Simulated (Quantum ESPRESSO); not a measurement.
The system is CaS (Oldhamite).

```
Ca S
1.0
     0.00000    2.84300    2.84300
     2.84300    0.00000    2.84300
     2.84300    2.84300    0.00000
Ca S
1 1
Cartesian
  0.0000 0.0000 0.0000
  2.8430 2.8430 2.8430
```

Base run:

```yaml
Program: Quantum ESPRESSO 7.5
Functional: BLYP
Potentials_or_basis: GBRV 1.5 PBE
Cutoff: 612 eV
Density_cutoff: 4898 eV
k_mesh: 6 × 6 × 6, shifted
Occupations: fermi-dirac, width 0.05 eV
Spin: no spin polarisation
```

Its results: pressure 3.1 GPa; electronic dielectric tensor (diagonal) 4.91.

After a change of settings the same cell gave: pressure -0.9 GPa; electronic dielectric tensor (diagonal) 5.10. Which change was it?
A. functional from BLYP to AM05
B. functional from BLYP to LDA; potentials or basis from GBRV 1.5 PBE to GBRV 1.5 LDA
C. functional from BLYP to PBE

A.

AM05 binds more tightly than BLYP, so the same cell stands under less pressure.

Caveats: the potentials were made for another functional, which shifts forces and pressure; the cell is more than 3 GPa from zero pressure, which shifts response properties (some runs).

Timing: 6 timed runs behind this (inputs of 2 atoms) took 79 to 95 s of wall time each (median 85 s), on one thread of Intel Xeon 6975P-C (Granite Rapids). The hosts were shared with other jobs.
